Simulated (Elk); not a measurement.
InRh: equation of state with PBE

InRh:

```
In Rh
1.0
     3.19600    0.00000    0.00000
     0.00000    3.19600    0.00000
     0.00000    0.00000    3.19600
In Rh
1 1
Direct
  0.50000 0.50000 0.50000
  0.00000 0.00000 0.00000
```

```json
{
  "Program": "Elk 11.2.3 (patched build)",
  "Task": "equation of state",
  "Functional": "PBE",
  "Potentials or basis": "APW+lo converged",
  "rgkmax": "10",
  "k mesh": "8 × 8 × 8",
  "Occupations": "fermi-dirac, width 0.05 eV",
  "Spin": "no spin polarisation"
}
```

```
Equilibrium volume                      : 16.95 Å³/atom
Bulk modulus                            : 152 GPa
Pressure derivative of the bulk modulus : 5.0
```

Energy against volume, from the lowest point:
| volume (Å³/atom) | energy (meV/atom) |
| --- | --- |
| 15.343 | 88.18 |
| 15.670 | 53.75 |
| 15.996 | 28.64 |
| 16.323 | 11.91 |
| 16.649 | 2.62 |
| 16.976 | 0.00 |
| 17.302 | 3.22 |

All runs of the series together: 2.7 min on 2 threads of Intel(R) Xeon(R) 6975P-C (Granite Rapids) (shared host).

PBE usually gives volumes a little too large and moduli too small. Zero-point motion and thermal expansion aren't in these numbers.
